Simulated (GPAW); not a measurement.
# AlNi (Pm-3m) in GPAW: settings compared, part 2 of 2

GPAW 26.7.0. Earlier steps stand in the parts before.

### 3 Relaxation of cell and atoms, PBEsol+D3(BJ), collinear spin, ferromagnetic start

run.py reads:

```python
from ase import Atoms
from ase.calculators.mixing import SumCalculator
from ase.filters import FrechetCellFilter
from ase.io import write
from ase.optimize import BFGS
from dftd3.ase import DFTD3
from gpaw import GPAW, PW, setup_paths

setup_paths.insert(0, '.')

atoms = Atoms(['Ni', 'Al'],
              cell=[[2.881, 0.0, 0.0],
                    [0.0, 2.881, 0.0],
                    [0.0, 0.0, 2.881]],
              scaled_positions=[[0.5, 0.5, 0.5],
                                [0.0, 0.0, 0.0]],
              pbc=True)
atoms.set_initial_magnetic_moments([1.0, 0.0])

calc = GPAW(mode=PW(600),
            xc='PBEsol',
            kpts={'size': (9, 9, 9), 'gamma': True},
            occupations={'name': 'fermi-dirac', 'width': 0.05},
            nbands=20,
            convergence={'density': 1e-05, 'forces': 0.0001},
            maxiter=150,
            txt='gpaw.txt')
atoms.calc = SumCalculator([calc, DFTD3(method='pbesol', damping='d3bj')])
opt = BFGS(FrechetCellFilter(atoms), trajectory='relax.traj', logfile='-')
done = opt.run(fmax=0.02, steps=60)
calc.write('gs.gpw')
write('result.traj', atoms)
print('Converged:', done)
print('Cell:', atoms.cell.cellpar().round(4))
print('Volume:', round(atoms.get_volume(), 4))
print(atoms.get_scaled_positions().round(5))
```

Potentials or basis: PAW data sets generated in the run's folder for this functional, pw.

Command:

```sh
gpaw-setup -f PBEsol Al Ni
OMP_NUM_THREADS=1 python run.py
```

gpaw.txt:

```text
__  _  _
 | _ |_)|_||  |
 |__||  | ||/\| - 26.7.0

Input parameters:
  mode=PW(ecut=600.0),
  convergence={'density': 1e-05, 'forces': 0.0001},
  kpts=MonkhorstPack(size=(9, 9, 9), gamma=True),
  maxiter=150,
  nbands=20,
  occupations=Occupations(name='fermi-dirac', width=0.05),
  xc=XC(name='PBEsol')

Diagonalizing LCAO Hamiltonian
Converting LCAO to pw mode
   .------.
  /|      |
 * |      |
 | | Ni   |
 | .------.
 |/      /
 Al-----*

Atoms  # Å, Bohr magnetons
|   | symbol |        x |        y |        z |    initial magnetic moments |
|---|--------|----------|----------|----------|-----------------------------|
| 0 |     Ni | 1.440500 | 1.440500 | 1.440500 | ( 0.0000,  0.0000,  1.0000) |
| 1 |     Al | 0.000000 | 0.000000 | 0.000000 | ( 0.0000,  0.0000,  0.0000) |

Unit cell  # Å
| periodic |        x |        y |        z |  lengths |    angles |
|----------|----------|----------|----------|----------|-----------|
[... 850 lines left out ...]
| 1 |     Al | -0.000000 | -0.000000 | -0.000000 | ( 0.0000,  0.0000,  0.0000) |

Unit cell  # Å
| periodic |         x |         y |         z |  lengths |    angles |
|----------|-----------|-----------|-----------|----------|-----------|
|      yes |  2.838144 | -0.000000 | -0.000000 | 2.838144 | 90.000000 |
|      yes |  0.000000 |  2.838144 | -0.000000 | 2.838144 | 90.000000 |
|      yes | -0.000000 | -0.000000 |  2.838144 | 2.838144 | 90.000000 |

Number of symmetries: 48
Symmetry operations  # r_c * U_cc + t_c -> r_c
|    | kind |            matrix            |
|----|------|------------------------------|
|  0 |  E   |  1, 0, 0,  0, 1, 0,  0, 0, 1 |
|  1 |  σ   |  1, 0, 0,  0, 1, 0,  0, 0,-1 |
|  2 |  σ   |  1, 0, 0,  0, 0, 1,  0, 1, 0 |
|  3 |  C4  |  1, 0, 0,  0, 0, 1,  0,-1, 0 |
|  4 |  C4  |  1, 0, 0,  0, 0,-1,  0, 1, 0 |
|  5 |  σ   |  1, 0, 0,  0, 0,-1,  0,-1, 0 |
|  6 |  σ   |  1, 0, 0,  0,-1, 0,  0, 0, 1 |
|  7 |  C2  |  1, 0, 0,  0,-1, 0,  0, 0,-1 |
|  8 |  σ   |  0, 1, 0,  1, 0, 0,  0, 0, 1 |
[... 235 lines left out ...]
No gap
No difference between direct/indirect transitions

Stress tensor  # eV/Ang^3
|         x |         y |         z |
|-----------|-----------|-----------|
| -0.037140 | -0.000000 |  0.000000 |
| -0.000000 | -0.037140 | -0.000000 |
|  0.000000 | -0.000000 | -0.037140 |

Forces  # eV/Ang
|        x |       y |        z |
|----------|---------|----------|
| -0.00000 | 0.00000 | -0.00000 |  # Ni   0
| -0.00000 | 0.00000 | -0.00000 |  # Al   1

# Writing to gs.gpw (mode='')
```

stdout:

```text
Step          Energy          fmax
BFGS:    0      -14.190412        0.573200
BFGS:    1      -14.202666        0.423206
BFGS:    2      -14.216687        0.025601
BFGS:    3      -14.216739        0.001030
Converged: True
Cell: [ 2.8381  2.8381  2.8381 90.     90.     90.    ]
Volume: 22.8614
[[0.5 0.5 0.5]
 [0.  0.  0. ]]
```

What came out:

| Quantity | Value |
| --- | --- |
| Free energy | -14.2198 eV |
| Relaxed volume | 11.43 Å³/atom |
| Relaxed cell | a = 2.838 Å, b = 2.838 Å, c = 2.838 Å, α = 90.00°, β = 90.00°, γ = 90.00° |
| Space group after relaxing (to 0.05 Å) | Pm-3m (No. 221) |
| Energy gained by relaxing | 13.2 meV/atom |
| Ionic steps | 4 |
| Pressure after relaxing | 0.0 GPa |
| Band gap on the k mesh | none (metal or under the smearing width) |
| Net moment | 0.00 μB per cell |
| Dispersion energy per atom | -0.426 eV |

The path:
```csv
step,energy change (eV),largest force (eV/Å),pressure (GPa),volume (Å³)
1,0.0000,0.0000,-7.68,23.91
2,-0.0123,0.0000,-5.74,23.62
3,-0.0263,0.0000,0.36,22.82
4,-0.0263,0.0000,-0.01,22.86
```

Final structure:
```
CELL_PARAMETERS angstrom
2.83814 0.00000 0.00000
0.00000 2.83814 0.00000
0.00000 0.00000 2.83814
ATOMIC_POSITIONS crystal
Ni 0.50000 0.50000 0.50000
Al 0.00000 0.00000 0.00000
```

Caveat: each step starts from the last one's moments, so a moment once lost doesn't come back; the stock nickel data set gives pressures a few GPa off other programs; the real-space grid changes only in steps as the cell moves; pairwise dispersion overbinds metals, which lowers pressure and volume.

### 4 Relaxation of cell and atoms, PBEsol+D3(BJ)+ATM, collinear spin, ferromagnetic start

run.py: that of step 3 with these lines changed.

```diff
@@ -27,3 +27,3 @@
             txt='gpaw.txt')
-atoms.calc = SumCalculator([calc, DFTD3(method='pbesol', damping='d3bj')])
+atoms.calc = SumCalculator([calc, DFTD3(damping='d3bj', params_tweaks=dict(method='pbesol', atm=True))])
 opt = BFGS(FrechetCellFilter(atoms), trajectory='relax.traj', logfile='-')
```

Command:

```sh
gpaw-setup -f PBEsol Al Ni
OMP_NUM_THREADS=1 python run.py
```

Hardware: 1 thread of Arm Neoverse V1, shared host.

Results (log left out):

```yaml
Free_energy: -14.1300 eV
Relaxed_volume: 11.49 Å³/atom
Relaxed_cell: a = 2.843 Å, b = 2.843 Å, c = 2.843 Å, α = 90.00°, β = 90.00°, γ = 90.00°
Space_group_after_relaxing_to_0.05_Å: Pm-3m (No. 221)
Energy_gained_by_relaxing: 9.6 meV/atom
Ionic_steps: 3
Pressure_after_relaxing: 0.3 GPa
Band_gap_on_the_k_mesh: none (metal or under the smearing width)
Net_moment: 0.00 μB per cell
Dispersion_energy_per_atom: -0.379 eV
```

Step by step:
| step | energy change (eV) | largest force (eV/Å) | pressure (GPa) | volume (Å³) |
| --- | --- | --- | --- | --- |
| 1 | 0.0000 | 0.0000 | -6.59 | 23.91 |
| 2 | -0.0090 | 0.0000 | -4.90 | 23.66 |
| 3 | -0.0192 | 0.0000 | 0.26 | 22.98 |

Final structure:
```
CELL_PARAMETERS angstrom
2.84302 0.00000 0.00000
0.00000 2.84302 0.00000
0.00000 0.00000 2.84302
ATOMIC_POSITIONS crystal
Ni 0.50000 0.50000 0.50000
Al 0.00000 0.00000 0.00000
```

Levels at points of the mesh, in eV from the Fermi level:
Spin up:
| k point | band 7 | band 8 | band 9 | band 10 | band 11 | band 12 |
| --- | --- | --- | --- | --- | --- | --- |
| (0.00, 0.00, 0.00) | -1.64 | -1.64 | -1.64 | 5.59 | 5.59 | 5.59 |
Spin down:
```csv
k point,band 6,band 7,band 8,band 9,band 10,band 11,band 12,band 13
"(0.00, 0.00, 0.00)",-3.51,-1.64,-1.64,-1.64,5.59,5.59,5.59,8.31
```

Caveat: each step starts from the last one's moments, so a moment once lost doesn't come back; the stock nickel data set gives pressures a few GPa off other programs; the real-space grid changes only in steps as the cell moves; pairwise dispersion overbinds metals, which lowers pressure and volume.

### 5 Overview

| level | gap on the mesh (eV) | pressure (GPa) | moment (μB) | relaxed volume (Å³/atom) |
| --- | --- | --- | --- | --- |
| PBEsol+D3 | none | 0.3 | 0.00 | 11.47 |
| PBEsol+D3(BJ) | none | 0.0 | 0.00 | 11.43 |
| PBEsol+D3(BJ)+ATM | none | 0.3 | 0.00 | 11.49 |

Alike in all rows: task relaxation of cell and atoms; potentials or basis PAW data sets generated in the run's folder for this functional, pw; spin collinear, ferromagnetic start; cell relaxed; k mesh 9 × 9 × 9; cutoff (eV) 600; smearing fermi-dirac 0.05 eV.

Caveats: each step starts from the last one's moments, so a moment once lost doesn't come back; the stock nickel data set gives pressures a few GPa off other programs; the real-space grid changes only in steps as the cell moves; pairwise dispersion overbinds metals, which lowers pressure and volume.

Total energies depend on the potentials used, so only differences within one code and one set of settings carry meaning.
